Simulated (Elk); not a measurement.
## Polar Kerr spectrum of MnRh (P4/mmm)

```
Mn Rh
1.0
     2.77893    0.00000    0.00000
     0.00000    2.77893    0.00000
     0.00000    0.00000    3.56000
Mn Rh
1 1
Cartesian
  0.0000 0.0000 0.0000
  1.3895 1.3895 1.7800
```

The geometry is a structure as deposited in COD, held fixed and not relaxed.

Functional, mesh and filling: LDA, 10×10×8 k mesh, Fermi–Dirac smearing of 0.05 eV. Elk is version 11.2.3 with local patches, all-electron APW+lo. Site moments are integrated in spheres about the atoms. Seed fields start moments on Mn1↑.

Spin–orbit coupling is on, with moments along z. The ground state is converged again, to looser thresholds, on a 16×16×12 mesh, where the moments are read and the optical conductivity of independent particles is summed with a Lorentzian width of 0.3 eV and a Drude term of the same width. θ + iε = −σxy/(σxx √(1 + 4πiσxx/ω)) for light along z, polarised along x, and the spin magnetisation along +z, which has the majority spins' angular momentum along −z.

Site moments (μB): Mn1 2.95, Rh2 0.06. Cell moment 3.13 μB. Orbital moments in the spheres (μB, signed like the spin moments): Mn1 +0.029, Rh2 -0.016.

Task: Where is the Kerr rotation largest under 7 eV, and what does the spectrum look like?

Result: -0.32° at 5.7 eV.
| ħω (eV) | rotation θ (°) | ellipticity ε (°) | Re σxx (10¹⁵ s⁻¹) | ω Im σxy (10³⁰ s⁻²) |
| --- | --- | --- | --- | --- |
| 0.30 | -0.052 | +0.071 | 13.09 | +0.140 |
| 0.50 | -0.096 | +0.100 | 9.10 | +0.247 |
| 0.70 | -0.159 | +0.107 | 7.18 | +0.320 |
| 0.90 | -0.221 | +0.060 | 6.32 | +0.351 |
| 1.10 | -0.224 | -0.010 | 6.20 | +0.333 |
| 1.30 | -0.190 | -0.039 | 6.54 | +0.317 |
| 1.50 | -0.175 | -0.037 | 6.95 | +0.338 |
| 1.70 | -0.185 | -0.037 | 7.11 | +0.400 |
| 1.90 | -0.208 | -0.060 | 6.98 | +0.479 |
| 2.10 | -0.216 | -0.119 | 6.85 | +0.527 |
| 2.29 | -0.168 | -0.182 | 6.70 | +0.428 |
| 2.49 | -0.103 | -0.199 | 6.44 | +0.247 |
| 2.69 | -0.041 | -0.206 | 6.10 | +0.063 |
| 2.89 | +0.035 | -0.185 | 5.78 | -0.134 |
| 3.09 | +0.101 | -0.139 | 5.52 | -0.288 |
| 3.29 | +0.164 | -0.040 | 5.24 | -0.394 |
| 3.49 | +0.138 | +0.094 | 4.99 | -0.262 |
| 3.69 | +0.039 | +0.167 | 4.78 | +0.003 |
| 3.89 | -0.046 | +0.159 | 4.63 | +0.188 |
| 4.09 | -0.085 | +0.145 | 4.40 | +0.270 |
| 4.29 | -0.126 | +0.140 | 4.18 | +0.348 |
| 4.49 | -0.162 | +0.116 | 3.98 | +0.396 |
| 4.69 | -0.179 | +0.097 | 3.77 | +0.401 |
| 4.89 | -0.198 | +0.092 | 3.62 | +0.415 |
| 5.09 | -0.237 | +0.081 | 3.54 | +0.468 |
| 5.29 | -0.279 | +0.049 | 3.51 | +0.521 |
| 5.49 | -0.313 | -0.005 | 3.47 | +0.553 |
| 5.69 | -0.321 | -0.073 | 3.22 | +0.485 |
| 5.89 | -0.312 | -0.135 | 2.92 | +0.366 |
| 6.09 | -0.296 | -0.210 | 2.70 | +0.249 |
| 6.29 | -0.226 | -0.303 | 2.58 | +0.079 |
| 6.49 | -0.093 | -0.334 | 2.53 | -0.101 |
| 6.68 | +0.025 | -0.282 | 2.49 | -0.211 |
| 6.88 | +0.081 | -0.179 | 2.36 | -0.210 |

Elk makes no search for lower states. An unnamed-code run of the same cell ends with similar spin moments, but no second code checked the orbital moments or the optical spectrum, which moves with the basis, the empty states and the mesh. None of this fixes the real material's magnetic order: only patterns that fit the cell were computed, at zero temperature, with a functional that can overstate moments.

Cost: the Elk run behind this (2 atoms in its input) took 6.5 min of wall time on 2 threads of Arm Neoverse V2. The command was `OMP_NUM_THREADS=2 elk`. The host was shared, so the time is rough.
